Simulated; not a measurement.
**Co: the effect of functional**

Crystal: Co.

```xyz
4
Lattice="2.4540 0.0000 0.0000 -1.2270 2.1252 0.0000 0.0000 0.0000 8.0339" Properties=species:S:1:pos:R:3 pbc="T T T"
Co    1.2270    0.7084    6.0255
Co    0.0000    0.0000    4.0170
Co    0.0000    1.4168    2.0085
Co    0.0000    0.0000    0.0000
```

The cell isn't the ideal one: volume scaled by 0.98.

Alike in all runs:

```yaml
Program: an electronic-structure code
Task: single point
Potentials_or_basis: all-electron LAPW, scalar-relativistic
Cutoff: 295 eV (chosen from the basis error)
Basis_error_allowed: 0.002 eV/atom
k_mesh: 12 × 12 × 4
Occupations: fermi-dirac, width 0.05 eV
Spin: collinear spin, ferromagnetic start
Starting_moments: "[2.0, 2.0, 2.0, 2.0] μB"
```

Question: One run gave: pressure -10.8 GPa; moment 6.24 μB. Which functional did it use?
A. LDA
B. r2SCAN
C. PBEsol

Answer: A.

| functional | pressure (GPa) | moment (μB) |
| --- | --- | --- |
| LDA | -10.8 | 6.24 |
| PBEsol | -1.4 | 6.49 |
| r2SCAN | 4.8 | 7.06 |

Wall-clock times with 4 atoms in the input: LDA single point, 21 s; PBEsol single point, 26 s; r2SCAN single point, 40 s. They ran on 4 threads of Intel Xeon Platinum 8375C (Ice Lake). The times give a sense of scale, and aren't a controlled comparison. The hosts were shared with other jobs. The program was a development build.
